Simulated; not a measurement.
Ta₃Sb: a prediction, then the measurements

Method: DFT PBE, scalar-relativistic, plane waves, PAW.

Plane waves to 420 eV, a k mesh through Γ of 6×6×6 on the computed 8-atom cell and Gaussian smearing (0.10 eV); no spin polarisation.

Relaxed structure:

```
Ta Sb
1.0
     5.29717    0.00000    0.00000
     0.00000    5.29717    0.00000
     0.00000    0.00000    5.29717
Ta Sb
6 2
Direct
  0.25000 0.00000 0.50000
  0.50000 0.75000 0.00000
  0.75000 0.00000 0.50000
  0.50000 0.25000 0.00000
  0.00000 0.50000 0.75000
  0.00000 0.50000 0.25000
  0.00000 0.00000 0.00000
  0.50000 0.50000 0.50000
```

- Space group: Pm-3n (No. 223)
- Volume per atom: 18.58 Å³
- Formation energy from the elements' standard states (uncorrected): -0.098 eV/atom
- Kohn–Sham band gap: none (metal)
- Density of states at the Fermi level: 1.4 states/eV per cell
- Orbital (Löwdin) character within 0.5 eV of the Fermi level: Ta 5d 89 %, unprojected 4 %
- Bulk modulus: 187 GPa
- Its pressure derivative: 4.3
- Bader charge by site (e): Ta (6 in the cell) 0.31, Sb (2 in the cell) -0.93

Spin-orbit coupling is left out, which matters for the bands of heavy elements.

**Against measurements.**

Against the measured lattice constant a of Ta3Sb, 5.274 Å (300 K; powder; “Superconducting properties of the spin Hall candidate Ta3Sb with eightfold degeneracy”, 2022, arxiv:2204.13579), the calculated 5.297 Å is off by +0.4 %. The calculation is for 0 K without zero-point motion.

The cell was reached from a generator's guess, though it ends in a space group that the part of the Crystallography Open Database at hand lists for this formula. Löwdin shares on free-atom orbitals overweight diffuse shells.

Wall times with 8 atoms in the input, where recorded: PBE cell relaxation (2 runs), 12 to 54 s each; PBE single point, 2.1 min. They ran on one thread of Arm Neoverse V2. Launch command: `dft run input.yaml --threads 1 --pin off --max-ram 2560MiB --backend cpu --events-out ev --progress --plain --runs-dir out`. The times give a sense of scale, and aren't a controlled comparison. The hosts were shared, and the program was a development build.
